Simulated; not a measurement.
# Structures of KAs: which is lowest?

Plane-wave DFT with scalar-relativistic PAW potentials, cutoff 420 eV, Γ-centred meshes chosen by cell and gap, Gaussian smearing with energies taken to zero width. Every cell was relaxed (cell and atoms) in a run of its own, within the symmetry of its start. Functional: PBE.

Relaxed structures (starts from databases or built by putting these elements on another compound's sites):
A. Pnma, 8 atoms in the computed cell, a = 6.300 Å, b = 4.419 Å, c = 9.435 Å; sites (symmetry × multiplicity) K .m. × 4, As .m. × 4; start: built
B. P2_12_12_1, 16 atoms in the computed cell, a = 6.558 Å, b = 6.795 Å, c = 11.746 Å; sites (symmetry × multiplicity) K 1 × 4 + 1 × 4, As 1 × 4 + 1 × 4; start: database

Task: Rank them by energy. Could pressure change the order?

Result:
| structure | group | E − E(lowest) (meV/atom) | V (Å³/atom) | gap on mesh (eV) |
| --- | --- | --- | --- | --- |
| B | P2_12_12_1 | 0.0 | 32.71 | 0.68 |
| A | Pnma | 113 | 32.83 | 0.18 |

B is lowest, 113 meV/atom under A. The lowest is also the densest of these, so pressure wouldn't bring one of the others in at first order. Other structures may lie lower than all of these, and vibrations aren't counted.

Cost: of two timed runs behind this (PBE cell relaxation; inputs of 8 to 16 atoms), the shorter took 3.8 min of wall time and the longer 7.9 min, on 1 to 4 threads of Arm Neoverse V1 or Intel Xeon Platinum 8375C (Ice Lake). The hosts were shared with other jobs. The program was a development build.
